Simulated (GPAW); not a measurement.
SrB6: single point with PBE

**The experiment to reproduce.**

“Bulk Band Gaps in Divalent Hexaborides”, 2001, arxiv:cond-mat/0107429 reports, for a bulk crystal of SrB6: band gap 1.15 ± 0.1 eV.

The system is SrB6.

```
CELL_PARAMETERS angstrom
4.19000 0.00000 0.00000
0.00000 4.19000 0.00000
0.00000 0.00000 4.19000
ATOMIC_POSITIONS crystal
Sr 0.00000 0.00000 0.00000
B 0.50000 0.79300 0.50000
B 0.50000 0.20700 0.50000
B 0.79300 0.50000 0.50000
B 0.20700 0.50000 0.50000
B 0.50000 0.50000 0.79300
B 0.50000 0.50000 0.20700
```

| Quantity | Value |
| --- | --- |
| Program | GPAW 26.7.0 |
| Task | single point |
| Functional | PBE |
| Potentials or basis | GPAW PAW data sets (gpaw-data 1.2.1) |
| Cutoff | 800 eV |
| Basis | pw |
| k mesh | 6 × 6 × 6 |
| Occupations | fermi-dirac, width 0.05 eV |
| Spin | no spin polarisation |
| Maxiter | 150 |

| Quantity | Value |
| --- | --- |
| Pressure | 2.2 GPa |
| Largest force | 0.951 eV/Å |
| Band gap on the k mesh | 0.19 eV, direct |

Forces on the atoms (eV/Å):
```
Sr   0.000  0.000  0.000
B    0.000  0.951  0.000
B    0.000 -0.951  0.000
B    0.951  0.000  0.000
B   -0.951  0.000  0.000
B    0.000  0.000  0.951
B    0.000  0.000 -0.951
```

Levels at points of the mesh, in eV from the valence-band top:
| k point | band 11 | band 12 | band 13 | band 14 | band 15 | band 16 | band 17 | band 18 |
| --- | --- | --- | --- | --- | --- | --- | --- | --- |
| (0.00, 0.00, 0.00) | -4.91 | -0.33 | -0.33 | -0.33 | 3.08 | 3.08 | 3.08 | 4.30 |
| (0.50, 0.00, 0.00) | -2.03 | -2.03 | -1.45 | 0.00 | 0.19 | 3.79 | 3.79 | 4.67 |
| (0.50, 0.50, 0.00) | -2.54 | -2.54 | -1.17 | -1.17 | 3.59 | 3.59 | 5.35 | 5.43 |
| (0.50, 0.50, 0.50) | -3.61 | -0.85 | -0.85 | -0.85 | 5.10 | 5.66 | 6.91 | 6.91 |

Run time: 39 s on 1 thread of Arm Neoverse V2, with other jobs on the host, peak memory 0.22 GiB.

Against the measured gap of SrB6, 1.15 eV (“Bulk Band Gaps in Divalent Hexaborides”, 2001, arxiv:cond-mat/0107429), the calculated 0.19 eV is off by -0.96 eV. Spin-orbit coupling on Sr is left out. The value is that of PBE on a finite k mesh, which can miss the band edges, without temperature or zero-point motion. Semilocal functionals fall short of measured gaps as a rule.
